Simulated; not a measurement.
A run of the program:

input.yaml

```yaml
crystal:
  lattice:
    - [0.0, 3.08, 3.08]
    - [3.08, 0.0, 3.08]
    - [3.08, 3.08, 0.0]
  atoms:
    - { symbol: Te, position: [0.502391, 0.505638, 0.49263] }
    - { symbol: In, position: [0.000294, -0.012064, 0.005046] }
kpoints:
  mp_grid: { grid: [8, 8, 8] }
scf:
  occupations: { method: fermi_dirac, width: 0.05 }
hamiltonian:
  xc: pbe
  pseudopotentials: { kind: all_electron, lapw: { basis_error: 0.001 } }
output:
  forces: true
  stress: true
  eigenvalues: true
  populations: true
```

Potentials or basis: all-electron LAPW, scalar-relativistic.

Run with:

```bash
$ dft run input.yaml --threads 1 --pin off --max-ram 2560MiB --backend cpu --events-out ev --progress --plain --runs-dir out
```

Hardware: 1 thread of Arm Neoverse V2, with other jobs on the host.

How long does it take, and how much memory?

Wall time 87 s on 1 thread of Arm Neoverse V2, with other jobs on the host, peak memory 0.73 GiB. Counts: scf iterations 7, plane waves 411, k points 260, bands 27.
